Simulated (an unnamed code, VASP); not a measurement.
## Two plane-wave programs on CsBr

```
Cs Br
1.0
     4.28600    0.00000    0.00000
     0.00000    4.28600    0.00000
     0.00000    0.00000    4.28600
Cs Br
1 1
Direct
  0.00000 0.88334 0.00000
  0.50000 0.50000 0.50000
```

Change from the starting cell: all Cs atoms moved -0.500 Å, as atom 1 along Cartesian [0 1 0].

Alike in both runs: task single point; functional LDA; k mesh 6 × 6 × 6; occupations gaussian, width 0.05 eV; no spin polarisation.

|  | VASP | unnamed code |
| --- | --- | --- |
| version | VASP 6.6.1 | unnamed code |
| potentials or method | VASP PAW LDA potentials, release 64 (Cs_sv, Br) | scalar-relativistic, plane waves, PAW |
| plane-wave cutoff (eV) | 520 | 420 |
| valence electrons in the cell | 16 | 16 |

|  | VASP | unnamed code | unnamed code less VASP |
| --- | --- | --- | --- |
| gap on the k mesh at the Fermi level (eV) | 4.16 | 4.15 | -0.007 |
| least direct gap on the mesh (eV) | 4.16 | 4.15 | -0.007 |
| pressure (GPa) | -0.5 | -0.6 | -0.09 |
| largest component of the traceless stress (GPa) | 0.32 | 0.30 | -0.021 |
| rms of the force components (eV/Å) | 0.208 | 0.200 | -0.0078 |

Atom by atom the forces differ by 0.008 eV/Å (rms over components).

Caveats: spin-orbit coupling is left out, which moves the levels of the heavy elements.
